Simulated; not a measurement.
Take a crystal in which Cu has been replaced by V on all its sites, with the cell rescaled by a rough guess (in some cases also distorted within its space group) and nothing relaxed:

```xyz
2
Lattice="0.0000 2.3285 2.3285 2.3285 0.0000 2.3285 2.3285 2.3285 0.0000" Properties=species:S:1:pos:R:3 pbc="T T T"
V     0.0000    0.0000    0.0000
O     2.3285    2.3285    2.3285
```

All numbers below come from an electronic-structure code, DFT PBE, scalar-relativistic, plane waves, PAW.

Cutoff 420 eV; k points 16×16×16 on the computed 2-atom cell (Γ-centred); Gaussian smearing, width 0.10 eV; collinear spin from starting moments 2.57 0 μB.

(1) What pressure does the cell carry?

(2) Is it a metal on this mesh?

(3) What is its energy against the elements in their standard states?

(4) What moments result?

The cell holds one magnetic atom, so it can only be ferromagnetic; an antiferromagnetic order may lie lower.

## Answers

(1) The pressure is -21.3 GPa (positive in compression), so the cell would contract.

(2) Yes, a band crosses the Fermi level.

(3) -1.176 eV/atom at this unrelaxed geometry, with the elements in the same functional.

(4) V1 2.32, O2 0.05 μB.

Run times: 3 timed runs behind this took 4.7 to 39 s of wall time each, on one thread (processor not recorded). Of these: PBE single point, 20 s. The program was a development build.
